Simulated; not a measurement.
Debugging a calculation of SiO2

Intended: SiO2, PBE, plane waves and PAW. The input:

```yaml
crystal:
  lattice:
    - [4.2573816869, -2.4585013378, 0.0]
    - [4.2573816869, 2.4585013378, 0.0]
    - [0.0, 0.0, 5.407]
  atoms:
    - { symbol: Si, position: [0.4701, 0.0, 0.1667] }
    - { symbol: Si, position: [0.52995, 0.47005, 0.5] }
    - { symbol: Si, position: [0.0, 0.5299, 0.8333] }
    - { symbol: O, position: [0.2671, 0.5861, 0.7147] }
    - { symbol: O, position: [0.8536, 0.4137, 0.6193] }
    - { symbol: O, position: [0.5863, 0.1464, 0.3807] }
    - { symbol: O, position: [0.146, 0.2679, 0.0493] }
    - { symbol: O, position: [0.4139, 0.7329, 0.2853] }
    - { symbol: O, position: [0.7321, 0.854, 0.9507] }
basis:
  ecutwfc: 420
kpoints:
  mp_grid: { grid: [6, 6, 4] }
hamiltonian:
  xc: pbe
  hubbard: { sites: [{ species: Fe, l: d, u_eff: 4.0 }] }
scf:
  occupations: { method: gaussian, width: 0.02 }
output:
  forces: true
  stress: true
  eigenvalues: true
```

Command:

```bash
dft run input.yaml --threads 2 --pin off --max-ram 5120MiB --backend cpu --events-out ev --progress --plain --runs-dir out
```

Output, shortened:

```text
Error: inconsistent input (hamiltonian.hubbard.sites[].species, crystal.atoms): hamiltonian.hubbard: Fe is not a species of this cell
```

**Question.** What is wrong, and how is it cured?

**Answer.** The fault is a Hubbard U on a species that isn't in the cell. The entry names no atom of the cell. The cure is the entry removed.

Mended input, as a difference:

```diff
 hamiltonian:
-  hubbard: { sites: [{ species: Fe, l: d, u_eff: 4.0 }] }
```

Result of the mended run: a pressure of 6.99 GPa, a largest force of 0.414 eV/Å, a gap on the mesh of 5.99 eV.

The mended run took 20 s on 2 threads of Intel(R) Xeon(R) Processor @ 2.50GHz (Skylake/Cascade Lake), on a shared host, peak memory 0.45 GiB.